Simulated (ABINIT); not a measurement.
# VWC2 (R-3m) in ABINIT: single point with PBEsol

Aim: the single point of VWC2 with PBEsol.

All numbers are computed with ABINIT 10.8.3 (patched build); they aren't measurements. Logs are shortened: lines on timing, memory, paths and dates and some standing lists are left out, and cuts for length are marked. The log counts tension as positive stress, the text compression.

## Step 1: The undisturbed crystal

Symmetry: R-3m, No. 166, trigonal system. Conventional cell: a = 3.034 Å, b = 3.034 Å, c = 14.802 Å, α = 90.00°, β = 90.00°, γ = 120.00°. W (site symmetry -3m) is surrounded by 6 C at 2.17 Å. V (site symmetry -3m) has 6 C at 2.11 Å as nearest neighbours. Around C (site symmetry 3m) lie 3 V at 2.11 Å and 3 W at 2.17 Å.

The cell comes from a database or a generator and needn't be the stable form of this composition.

## Step 2: Single point, PBEsol, collinear spin, ferromagnetic start (atoms moved at random, drawn with an rms of 0.05 Å)

run.abi

```
# Pseudopotentials
pp_dirpath "./"
pseudos "W.GGA_PBE-JTH.xml, V.GGA_PBE-JTH.xml, C.GGA_PBE-JTH.xml"

# Structure
acell 5.2356330758 5.2356330758 5.2356330758 Angstrom
rprim
     0.2897531386     0.1672890526     0.9423680234
    -0.2897531386     0.1672890526     0.9423680234
     0.0000000000    -0.3345781051     0.9423680234
ntypat 3
znucl 74 23 6
natom 4
typat 1 2 3 3
xcart
    -0.0966051646    -0.1391578252     0.0208011900
    -0.0844757666     0.0007861931    13.9676121587
     0.0513815171     0.0944606814     6.8808863411
    -0.0527547106    -0.0282897086    21.1147183019
chkprim 0
chksymtnons 0
tolsym 1.0e-6

# Plane-wave basis
ecut 517.016339 eV
pawecutdg 38.0
pawxcdev 0

# k points
kptopt 1
ngkpt 10 10 10
nshiftk 1
shiftk 0.0 0.0 0.0

# Exchange and correlation
ixc -116133

# Bands and occupations
nband 22
occopt 3
tsmear 0.00183747

# Spin
nsppol 2
spinat
     0.0000000000     0.0000000000     0.0000000000
     0.0000000000     0.0000000000     2.0000000000
     0.0000000000     0.0000000000     0.0000000000
     0.0000000000     0.0000000000     0.0000000000

# SCF cycle
nstep 100
tolvrs 1.0e-9

# Output
iomode 3
prtwf 0
prtden 0
prteig 0
prtebands 0
```

Potentials or basis: JTH PAW PBE v2.0.

On the command line:

```
$ mpirun --bind-to none -np 4 abinit run.abi > log 2>&1
```

run.abo:

```text
.Version 10.8.3 of ABINIT
 Symmetries : space group P1 (#  1); Bravais aP (primitive triclinic)
================================================================================
 Values of the parameters that define the memory need of the present run
     intxc =       0    ionmov =       0      iscf =      17    lmnmax =      18
     lnmax =       6     mgfft =      40  mpssoang =       3    mqgrid =    3001
     natom =       4  nloc_mem =       2    nspden =       2   nspinor =       1
    nsppol =       2      nsym =       1    n1xccc =       1    ntypat =       3
    occopt =       3   xclevel =       2
       mpw =        1066          nfft =       64000          nkpt =         504
Pmy_natom=         1
 PAW method is used; the additional fine FFT grid is defined by:
   mgfftf=        60    nfftf =    216000
================================================================================
================================================================================

--------------------------------------------------------------------------------
------------- Echo of variables that govern the present computation ------------
--------------------------------------------------------------------------------
 -outvars: echo values of preprocessed input variables --------
            acell      9.8939126090E+00  9.8939126090E+00  9.8939126090E+00 Bohr
              amu      1.83850000E+02  5.09415000E+01  1.20110000E+01
          chkprim           0
      chksymtnons           0
             ecut      1.90000000E+01 Hartree
                       outvar_i_n : Printing only first  50 k-points.
              ixc     -116133
                       outvar_i_n : Printing only first  50 k-points.
         kptrlatt       10    0    0      0   10    0      0    0   10
          kptrlen      5.73358446E+01
            natom           4
            nband          22
            ngfft          40      40      40
          ngfftdg          60      60      60
             nkpt         504
           nspden           2
           nsppol           2
            nstep         100
             nsym           1
           ntypat           3
                       prtocc : prtvol=0, do not print more k-points.
                       1.000000  1.000000  1.000000  1.000000  1.000000  1.000000
                       1.000000  1.000000  1.000000  1.000000  1.000000  1.000000
                       1.000000  1.000000  1.000000  1.000000  1.000000  1.000000
                       0.000000  0.000000  0.000000  0.000000
                       1.000000  1.000000  1.000000  1.000000  1.000000  1.000000
                       1.000000  1.000000  1.000000  1.000000  1.000000  1.000000
                       1.000000  1.000000  1.000000  1.000000  1.000000  1.000000
                       0.000000  0.000000  0.000000  0.000000
                       1.000000  1.000000  1.000000  1.000000  1.000000  1.000000
                       1.000000  1.000000  1.000000  1.000000  1.000000  1.000000
                       1.000000  1.000000  1.000000  1.000000  1.000000  1.000000
                       0.000000  0.000000  0.000000  0.000000
                       1.000000  1.000000  1.000000  1.000000  1.000000  1.000000
                       1.000000  1.000000  1.000000  1.000000  1.000000  1.000000
                       1.000000  1.000000  1.000000  1.000000  1.000000  1.000000
                       0.000000  0.000000  0.000000  0.000000
                       1.000000  1.000000  1.000000  1.000000  1.000000  1.000000
[... 168 lines left out ...]
                       1.000000  1.000000  1.000000  1.000000  1.000000  1.000000
                       1.000000  1.000000  1.000000  1.000000  1.000000  1.000000
                       0.000000  0.000000  0.000000  0.000000
                       1.000000  1.000000  1.000000  1.000000  1.000000  1.000000
                       1.000000  1.000000  1.000000  1.000000  1.000000  1.000000
                       1.000000  1.000000  1.000000  1.000000  1.000000  1.000000
                       0.000000  0.000000  0.000000  0.000000
                       1.000000  1.000000  1.000000  1.000000  1.000000  1.000000
                       1.000000  1.000000  1.000000  1.000000  1.000000  1.000000
                       1.000000  1.000000  1.000000  1.000000  1.000000  1.000000
                       0.000000  0.000000  0.000000  0.000000
                       1.000000  1.000000  1.000000  1.000000  1.000000  1.000000
                       1.000000  1.000000  1.000000  1.000000  1.000000  1.000000
                       1.000000  1.000000  1.000000  1.000000  1.000000  1.000000
                       0.000000  0.000000  0.000000  0.000000
                       prtocc : prtvol=0, do not print more k-points.
           occopt           3
        pawecutdg      3.80000000E+01 Hartree
         pawxcdev           0
           prtden           0
        prtebands           0
           prteig           0
            prtwf           0
            rprim      2.8975313860E-01  1.6728905260E-01  9.4236802340E-01
                      -2.8975313860E-01  1.6728905260E-01  9.4236802340E-01
[... 173 lines left out ...]

 Mean square residual over all n,k,spin=   26.834E-08; max=  51.849E-05
 reduced coordinates (array xred) for    4 atoms
      -0.030117999990      0.003580000004      0.028768999984
       0.484703999643      0.514170999613      0.499199999763
       0.264472999805      0.246549999828      0.226975999879
       0.742825999450      0.761227999434      0.760572999634
 rms dE/dt=  6.0592E-02; max dE/dt=  7.7658E-02; dE/dt below (all hartree)
    1      -0.077452116807     -0.018931647557      0.008448358024
    2      -0.020971679305      0.015311020399      0.029044185161
    3       0.024351058124     -0.074430836711     -0.113277860365
    4       0.073687364257      0.077657559128      0.075394971734

 cartesian coordinates (angstrom) at end:
    1     -0.05112125152717    -0.07363914976471     0.01100751570020
    2     -0.04470265052795     0.00041603547161     7.39134204010133
    3      0.02718992789250     0.04998643988934     3.64120824005361
    4     -0.02791659059836    -0.01497026908405    11.17342773242179

 cartesian forces (hartree/bohr) at end:
    1      0.01020698349880     0.01140695147131     0.00313333890267
    2      0.00632847264927     0.00641932168064    -0.00084644203476
    3     -0.01722827364277    -0.01777042432968     0.00582977118724
    4      0.00069281749471    -0.00005584882227    -0.00811666805514
 frms,max,avg= 9.3052119E-03 1.7770424E-02  -3.720E-07 -3.556E-08  1.045E-05 h/b

 cartesian forces (eV/Angstrom) at end:
    1      0.52486419456077     0.58656902865473     0.16112276458852
    2      0.32542314781331     0.33009479283811    -0.04352579945573
    3     -0.88591345036012    -0.91379195958344     0.29977888756484
    4      0.03562610798604    -0.00287186190940    -0.41737585269763
 frms,max,avg= 4.7849324E-01 9.1379196E-01  -1.913E-05 -1.828E-06  5.376E-04 e/A
 length scales=  9.893912609006  9.893912609006  9.893912609006 bohr
              =  5.235633075800  5.235633075800  5.235633075800 angstroms
 Fermi (or HOMO) energy (hartree) =   0.41192   Average Vxc (hartree)=  -0.49042
 Magnetization (Bohr magneton)=  5.45749840E-06
 Total spin up =  1.74999973E+01   Total spin down =  1.75000027E+01
 Eigenvalues (hartree) for nkpt= 504  k points, SPIN UP:
 kpt#   1, nband= 22, wtk=  0.00100, kpt=  0.0000  0.0000  0.0000 (reduced coord)
  -2.34874   -1.97130   -1.03966   -1.02650   -1.02572   -1.01308   -1.01005   -1.00931
  -0.13859    0.02299    0.09183    0.20969    0.21053    0.33809    0.34062    0.34562
   0.38022    0.38981    0.41454    0.41764    0.42710    0.45601
      occupation numbers for kpt#   1
   1.00000    1.00000    1.00000    1.00000    1.00000    1.00000    1.00000    1.00000
   1.00000    1.00000    1.00000    1.00000    1.00000    1.00000    1.00000    1.00000
   1.00000    0.99999    0.19373    0.04276    0.00026    0.00000
 prteigrs : prtvol=0 or 1, do not print more k-points.

 Eigenvalues (hartree) for nkpt= 504  k points, SPIN DOWN:
 kpt#   1, nband= 22, wtk=  0.00100, kpt=  0.0000  0.0000  0.0000 (reduced coord)
  -2.34874   -1.97130   -1.03966   -1.02650   -1.02572   -1.01308   -1.01005   -1.00931
  -0.13859    0.02299    0.09183    0.20969    0.21053    0.33809    0.34062    0.34562
   0.38022    0.38981    0.41454    0.41764    0.42710    0.45605
      occupation numbers for kpt#   1
   1.00000    1.00000    1.00000    1.00000    1.00000    1.00000    1.00000    1.00000
   1.00000    1.00000    1.00000    1.00000    1.00000    1.00000    1.00000    1.00000
   1.00000    0.99999    0.19373    0.04276    0.00026    0.00000
 prteigrs : prtvol=0 or 1, do not print more k-points.

--- !EnergyTerms
iteration_state     : {dtset: 1, }
comment             : Components of total free energy in Hartree
kinetic             :  2.33214770588809E+01
hartree             :  2.49317691409094E+01
xc                  : -1.57106883955205E+01
Ewald energy        : -1.26818867332863E+02
psp_core            :  1.02927099004603E+01
local_psp           : -7.60890858707805E+01
PAW spherical_terms :  7.48536385293430E+00
internal            : -1.52587321645979E+02
'-kT*entropy'       : -7.72776291016013E-04
total_energy        : -1.52588094422270E+02
total_energy_eV     : -4.15213357386261E+03
...

--- !EnergyTermsDC
iteration_state     : {dtset: 1, }
comment             : '"Double-counting" decomposition of free energy'
band_energy         : -1.72538302516807E+01
Ewald energy        : -1.26818867332863E+02
psp_core            :  1.02927099004603E+01
xc_dc               : -2.70570867067720E+01
PAW spherical_terms :  8.24975058960543E+00
internal            : -1.52587323801250E+02
'-kT*entropy'       : -7.72776291016013E-04
total_energy_dc     : -1.52588096577541E+02
total_energy_dc_eV  : -4.15213363251052E+03
...

--- !EnergyTermsWithPAWCore
iteration_state     : {dtset: 1, }
comment             : 'Components of total free energy, including PAW core contributions'
Total energy        : -1.71624921182546E+04
Total energy DC     : -1.71624921204099E+04
Total energy (eV)   : -4.67015201973430E+05
Total energy DC (eV): -4.67015202032078E+05
...

 Cartesian components of stress tensor (hartree/bohr^3)
  sigma(1 1)=  2.75691862E-04  sigma(3 2)= -9.30991367E-06
  sigma(2 2)=  2.99233641E-04  sigma(3 1)= -5.50433431E-05
  sigma(3 3)=  2.76198194E-04  sigma(2 1)= -2.38563049E-05

-Cartesian components of stress tensor (GPa)         [Pressure= -8.3470E+00 GPa]
- sigma(1 1)=  8.11113462E+00  sigma(3 2)= -2.73907117E-01
- sigma(2 2)=  8.80375767E+00  sigma(3 1)= -1.61943106E+00
- sigma(3 3)=  8.12603141E+00  sigma(2 1)= -7.01876722E-01

== END DATASET(S) ==============================================================
================================================================================

 -outvars: echo values of variables after computation  --------
            acell      9.8939126090E+00  9.8939126090E+00  9.8939126090E+00 Bohr
           etotal     -1.5258809658E+02
            fcart      1.0206983499E-02  1.1406951471E-02  3.1333389027E-03
                       6.3284726493E-03  6.4193216806E-03 -8.4644203476E-04
                      -1.7228273643E-02 -1.7770424330E-02  5.8297711872E-03
                       6.9281749471E-04 -5.5848822274E-05 -8.1166680551E-03
            rprim      2.8975313860E-01  1.6728905260E-01  9.4236802340E-01
                      -2.8975313860E-01  1.6728905260E-01  9.4236802340E-01
                       0.0000000000E+00 -3.3457810510E-01  9.4236802340E-01
           strten      2.7569186216E-04  2.9923364122E-04  2.7619819361E-04
                      -9.3099136672E-06 -5.5043343081E-05 -2.3856304893E-05
           xangst     -5.1121251527E-02 -7.3639149765E-02  1.1007515700E-02
                      -4.4702650528E-02  4.1603547161E-04  7.3913420401E+00
                       2.7189927892E-02  4.9986439889E-02  3.6412082401E+00
                      -2.7916590598E-02 -1.4970269084E-02  1.1173427732E+01
             xred     -3.0117999990E-02  3.5800000039E-03  2.8768999984E-02
                       4.8470399964E-01  5.1417099961E-01  4.9919999976E-01
                       2.6447299981E-01  2.4654999983E-01  2.2697599988E-01
                       7.4282599945E-01  7.6122799943E-01  7.6057299963E-01
 Calculation completed.
```

It took 9.9 min on 4 MPI ranks of Arm Neoverse V2, shared host; peak memory 1.4 GiB.

Results:

* Free energy: -4152.1336 eV
* Pressure: -8.3 GPa
* Largest force: 1.308 eV/Å
* Band gap on the k mesh: none (metal or under the smearing width)
* Net moment: 0.00 μB per cell
* Valence electrons inside the program's atomic spheres: W 11.85; V 11.33; C 2.45, 2.46

Forces in eV/Å, atoms in the order of the input:
```
W    0.525  0.587  0.161
V    0.325  0.330 -0.044
C   -0.886 -0.914  0.300
C    0.036 -0.003 -0.417
```

Stress tensor (GPa, compression positive):
```
-8.11  0.70  1.62
 0.70 -8.80  0.27
 1.62  0.27 -8.13
```

Levels at points of the mesh, in eV from the Fermi level:
Spin up:
```
           k point  band 13  band 14  band 15  band 16  band 17  band 18  band 19  band 20  band 21  band 22
(0.00, 0.00, 0.00)    -5.48    -2.01    -1.94    -1.80    -0.86    -0.60     0.07     0.16     0.41     1.20
(0.50, 0.00, 0.00)    -5.81    -4.60    -4.53    -3.79    -0.98    -0.39     0.90     1.55     2.17     3.06
(0.00, 0.50, 0.00)    -5.92    -4.67    -4.42    -3.64    -0.98    -0.48     0.90     1.50     2.16     3.07
(0.50, 0.50, 0.00)    -5.43    -5.20    -4.46    -1.78    -1.72     0.72     0.90     1.03     1.65     2.33
(0.00, 0.00, 0.50)    -5.94    -4.74    -4.38    -3.62    -0.87    -0.55     0.90     1.51     2.16     3.09
(0.50, 0.00, 0.50)    -5.36    -5.24    -4.52    -1.81    -1.66     0.71     0.94     1.05     1.67     2.31
(0.00, 0.50, 0.50)    -5.40    -5.20    -4.57    -1.80    -1.67     0.67     0.94     1.06     1.66     2.32
(0.50, 0.50, 0.50)    -4.56    -4.30    -3.77    -3.66    -0.71    -0.47    -0.41    -0.27     0.70     1.12
```
Spin down:
```csv
k point,band 13,band 14,band 15,band 16,band 17,band 18,band 19,band 20,band 21,band 22
"(0.00, 0.00, 0.00)",-5.48,-2.01,-1.94,-1.80,-0.86,-0.60,0.07,0.16,0.41,1.20
"(0.50, 0.00, 0.00)",-5.81,-4.60,-4.53,-3.79,-0.98,-0.39,0.90,1.55,2.17,3.06
"(0.00, 0.50, 0.00)",-5.92,-4.67,-4.42,-3.64,-0.98,-0.48,0.90,1.50,2.16,3.07
"(0.50, 0.50, 0.00)",-5.43,-5.20,-4.46,-1.78,-1.72,0.72,0.90,1.03,1.65,2.33
"(0.00, 0.00, 0.50)",-5.94,-4.74,-4.38,-3.62,-0.87,-0.55,0.90,1.51,2.16,3.09
"(0.50, 0.00, 0.50)",-5.36,-5.24,-4.52,-1.81,-1.66,0.71,0.94,1.05,1.67,2.31
"(0.00, 0.50, 0.50)",-5.40,-5.20,-4.57,-1.80,-1.67,0.67,0.94,1.06,1.66,2.33
"(0.50, 0.50, 0.50)",-4.56,-4.30,-3.77,-3.66,-0.71,-0.47,-0.41,-0.27,0.70,1.12
```

Caveat: the PAW data sets were made with another functional, which shifts forces and pressure a little. Spin-orbit coupling is left out, which matters for the levels of W.
